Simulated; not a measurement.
**Ba2Bi: competing structures**

These are results of DFT PBE, scalar-relativistic, plane waves, PAW, not measurements. All cells share a 420 eV cutoff and Γ-centred k meshes spaced at most 0.3 Å⁻¹ (0.19 for metals, 2π included).

These are static lattice energies at zero pressure. Larger cells and other orderings weren't all tried, so the list isn't exhaustive. For metals, differences of a few meV/atom aren't resolved. Spin–orbit coupling is left out. No run is spin-polarised.

| # | started from | space group | atoms | V (Å³/atom) | ΔE (meV/atom) | gap on mesh (eV) |
| --- | --- | --- | --- | --- | --- | --- |
| 1 | database cell | I4/mmm (No. 139) | 6 | 46.0 | 0 | 0.00 |
| 2 | anti-fluorite type | Fm-3m (No. 225) | 3 | 49.6 | 38 | 0.00 |
| 3 | anti-rutile type | P4_2/mnm (No. 136) | 6 | 59.9 | 130 | 0.00 |
| 4 | sites of a reported VNi2 cell, changed | I4/mmm (No. 139) | 3 | 40.7 | 175 | 0.00 |
| 5 | cubic Laves (C15) type | Fd-3m (No. 227) | 6 | 42.3 | 698 | 0.00 |

The lowest structure: Space group I4/mmm (No. 139), tetragonal, a = 5.350 Å, c = 19.277 Å. Ba on Wyckoff site c (2 atoms of the primitive cell) has 4 Bi at 3.72 Å, 4 Ba at 3.78 Å and 4 Ba at 4.38 Å; Ba on Wyckoff site e (2 atoms of the primitive cell) is coordinated by 1 Bi at 3.59 Å, 4 Bi at 3.88 Å, 4 Ba at 4.38 Å and 4 Ba at 4.65 Å; around Bi lie 9 Ba at 3.59–3.88 Å. Its energy against the elements is -0.80 eV/atom. The zero of energy is the lowest elemental structures computed at the same level; no fitted shifts are applied.

```xyz
6
Lattice="-2.6751 2.6751 9.6385 2.6751 -2.6751 9.6385 2.6751 2.6751 -9.6385" Properties=species:S:1:pos:R:3 pbc="T T T"
Ba    2.6751    0.0000    0.0000
Ba    0.0000    0.0000   13.1019
Ba    0.0000    0.0000    6.1752
Ba    0.0000    2.6751    0.0000
Bi    0.0000    0.0000   16.6952
Bi    0.0000    0.0000    2.5818
```

The second: Space group Fm-3m (No. 225), cubic, a = 8.413 Å. Ba is coordinated by 4 Bi at 3.64 Å and 6 Ba at 4.21 Å; around Bi lie 8 Ba at 3.64 Å.

Q: Which structure would take over first under pressure, if all were incompressible?

A: Number 4, I4/mmm (No. 139), has the least ΔE/ΔV: 175 meV/atom over 45.98 − 40.68 Å³/atom, about 5.3 GPa. This crude estimate ignores compression.

Time and hardware: 9 of the runs behind this needed 3.5 s to 3.5 min of wall time each (median 36 s), on 1 to 4 threads of Arm Neoverse V2 or Intel Xeon Platinum 8488C (Sapphire Rapids), where recorded. Launch command of the longest: `dft run input.yaml --threads 1 --pin off --max-ram 2560MiB --backend cpu --events-out ev --progress --plain --runs-dir out`. Some hosts were shared with other jobs. The program was a development build.
